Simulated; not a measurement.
Crystal: MnS.

```
Mn S
1.0
     0.00000    2.47346    2.47346
     2.47346    0.00000    2.47346
     2.47346    2.47346    0.00000
Mn S
1 1
Direct
  0.00000 0.00000 0.00000
  0.75000 0.75000 0.75000
```

The cell is a database's computed one.

Base run:

* Program: an electronic-structure code
* Functional: r2SCAN
* Potentials or basis: built-in PAW
* Cutoff: 500 eV (not typed: the program's choice for these potentials)
* k mesh: 9 × 9 × 9
* Occupations: fermi-dirac, width 0.05 eV
* Spin: collinear spin, ferromagnetic start
* Starting moments: [4.0, 0.0] μB
* Hubbard terms: Mn d U = 6 eV

Its results: band gap on the k mesh none (metal or under the smearing width); pressure 71.3 GPa; net moment 4.98 μB per cell; site moments Mn +4.06; S +0.10 μB.

Problem. After a change of settings the same cell gave: band gap on the k mesh none (metal or under the smearing width); pressure 49.8 GPa; net moment 4.39 μB per cell; site moments Mn +3.65; S +0.06 μB. Which change was it?
A. hubbard terms from Mn d U = 6 eV to Mn d U = 3 eV
B. hubbard terms from Mn d U = 6 eV to none; hubbard projectors from ortho-atomic (the default) to none
C. hubbard terms from Mn d U = 6 eV to Mn d U = 2 eV

Solution. C.

Caveats: the magnetic or orbital state may not be the lowest; the pressure on the cell as given is tens of GPa; a cell with one magnetic atom can't hold antiferromagnetic order, which such compounds often take; the PAW data sets come from PBE, with cores solved anew for the run's functional, which leaves a small shift of forces and pressure.

Wall times with 2 atoms in the input: r2SCAN+U band structure (7 runs), 5.5 to 14 s each; r2SCAN band structure, 6 s. They ran on 2 threads of AMD EPYC 9R45 (Zen 5). Launch command: `dft run input.yaml --threads 2 --pin off --max-ram 5632MiB --backend cpu --events-out ev --progress --plain --runs-dir out`. This isn't a like-for-like benchmark. The hosts were shared, and the program was a development build.
